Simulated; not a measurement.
## Epitaxial strain in Ag: moduli and critical thickness

The calculation used DFT PBEsol, scalar-relativistic, plane waves, PAW. Run with 420 eV cutoff, 24×24×12 k-mesh, Gaussian smearing of 0.10 eV, no spin polarisation.

Reference structure (relaxed):

```
CELL_PARAMETERS angstrom
2.86699 0.00000 0.00000
-1.43350 2.48289 0.00000
0.00000 0.00000 4.69083
ATOMIC_POSITIONS crystal
Ag 0.33333 0.66667 0.25000
Ag 0.66667 0.33333 0.75000
```

The a-b plane is strained alike in both directions, as on a substrate, while c and the atoms relax within the symmetry that the strain leaves. Stress is positive in compression; energies are free energies at the smearing used, per atom. In a metal the modulus and the response of c depend on the k mesh and the smearing, and in simple metals such as Al they can be off by tens of per cent.

| strain (%) | c (Å) | σ in plane (GPa) | ΔE (meV/atom) |
| --- | --- | --- | --- |
| -3.0 | 4.8128 | 7.65 | 21.24 |
| -2.0 | 4.7715 | 4.66 | 8.51 |
| -1.0 | 4.7331 | 1.98 | 1.65 |
| +0.0 | 4.6908 | -0.23 | 0.00 |
| +1.0 | 4.6585 | -2.26 | 2.70 |
| +2.0 | 4.6233 | -4.01 | 9.33 |
| +3.0 | 4.5828 | -5.26 | 19.14 |

Q: Get the biaxial modulus twice, from the stresses and from the energies of the innermost pair.

A: From stress: M = −Δσ/Δε = (1.98 − (-2.26)) / 0.020 = 212 GPa. Two in-plane directions each store σε/2, so the energy density is Mε²: M = (mean ΔE)/(V ε²) = 2.18 meV / (16.696 Å³ × 0.010²) × 0.16022 GPa Å³/meV = 209 GPa. The two agree.

Q: How well does Mε², with M from the stresses, predict the outermost points?

A: 19.9 meV predicted against 21.2 computed at -3.0 %; 19.9 meV predicted against 19.1 computed at +3.0 %. Compression costs more than stretching, the usual sign of bonds that stiffen as they shorten.

Q: How does c respond, and up to what thickness can a film with 1 % or 2 % misfit stay coherent on a thick substrate?

A: c answers with ε_c = −0.79 ε. In an isotropic solid that ratio is 2ν/(1 − ν), so ν = r/(2 + r) = 0.28. A film of thickness h stores Mε²h per area, 21.2 mJ/m² per nm at 1 %. The Matthews–Blakeslee balance for pure edge misfit dislocations, h = b/(8πf(1 + ν)) × (ln(h/b) + 1), with b taken as the in-plane vector a = 2.87 Å, solved by iteration, gives 3.0 nm at f = 1 % and 1.0 nm at 2 %. This is an isotropic estimate in which the moduli cancel; the real Burgers vector, glide system, anisotropy and slow kinetics can shift it by a factor of a few, mostly upward.

This form isn't the element's structure at ambient conditions.

The in-plane stiffness falls steadily from the most compressed cell to the most stretched. In silver this fits the overlap of filled 4d shells, whose repulsion rises steeply as neighbours approach, while the delocalised s electrons supply a softer cohesion. The energies show this asymmetry only at the outermost pair; at 1 % and 2 % stretching costs more than compression. The residual stress of -0.23 GPa accounts for this, since it places the reference cell slightly on the stretched side of the in-plane minimum, and the anharmonic term overtakes that offset only at larger strain.

The contraction of c relieves part of the imposed area change but falls well short of conserving volume. The derived ν of 0.28 lies below the familiar value for polycrystalline silver, probably in large part because an isotropic formula is applied to the response normal to close-packed layers, which differs from an orientational average. Without the same strains applied to the fcc form, the results don't show whether misfit favours hexagonal stacking.

Wall-clock times with 2 atoms in the input, where recorded: PBEsol single point, 13 s on one thread of Intel Xeon Platinum 8259CL (Skylake/Cascade Lake); PBEsol cell relaxation (6 runs), 44 to 52 s each on one thread of Arm Neoverse V2. Launch command: `dft run input.yaml --threads 1 --pin off --max-ram 2560MiB --backend cpu --events-out ev --progress --plain --runs-dir out`. Each time covers all that its run computed. The hosts were shared, and the program was a development build.
